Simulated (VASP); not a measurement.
MnPt:

```
CELL_PARAMETERS angstrom
2.83000 0.00000 0.00000
0.00000 2.83000 0.00000
0.00000 0.00000 3.66000
ATOMIC_POSITIONS crystal
Pt 0.50000 0.50000 0.50000
Mn 0.00000 0.00000 0.00000
```

```yaml
Program: VASP 6.6.1
Task: relaxation of cell and atoms
Functional: PBE
Dispersion: D3(BJ)
Potentials_or_basis: VASP PAW PBE potentials, release 64 (Pt, Mn_pv)
Cutoff: 600 eV
k_mesh: 9 × 9 × 7
Occupations: fermi-dirac, width 0.05 eV
Spin: collinear spin, ferromagnetic start
Starting_moments: "[0.0, 4.0] μB"
```

At the start: pressure -1.4 GPa; volume 14.66 Å³/atom.

Question: Where does the relaxation end?

Answer: Over 10 steps the energy falls by 17.2 meV/atom and the volume is 14.68 Å³/atom (+0.1 %); space group P4/mmm (No. 123, to 0.05 Å); moment 4.41 μB per cell.

The path:
| step | energy change (eV) | largest force (eV/Å) | pressure (GPa) | volume (Å³) |
| --- | --- | --- | --- | --- |
| 1 | 0.0000 | 0.0000 | -1.40 | 29.31 |
| 2 | -0.0081 | 0.0000 | 2.35 | 28.77 |
| 3 | -0.0081 | 0.0000 | 2.44 | 28.76 |
| 4 | -0.0153 | 0.0000 | 2.17 | 28.86 |
| 5 | -0.0318 | 0.0000 | 1.29 | 29.11 |
| 6 | -0.0082 | 0.0000 | -0.56 | 29.51 |
| 7 | -0.0339 | 0.0000 | 0.87 | 29.22 |
| 8 | -0.0339 | 0.0000 | 0.84 | 29.22 |
| 9 | -0.0342 | 0.0000 | -0.41 | 29.43 |
| 10 | -0.0343 | 0.0000 | -0.01 | 29.36 |

Final structure:
```
CELL_PARAMETERS angstrom
2.92483 0.00000 0.00000
0.00000 2.92483 0.00000
0.00000 0.00000 3.43150
ATOMIC_POSITIONS crystal
Pt 0.50000 0.50000 0.50000
Mn 0.00000 0.00000 0.00000
```

Caveat: pairwise dispersion overbinds metals, which lowers pressure and volume.

Cost: the PBE+D3(BJ) cell relaxation behind this (2 atoms in its input) took 5.5 min of wall time on one MPI rank of Intel Xeon Platinum 8375C (Ice Lake). Command: `mpirun -np 1 vasp_std > vasp.out`. The host was shared, so the time is rough.
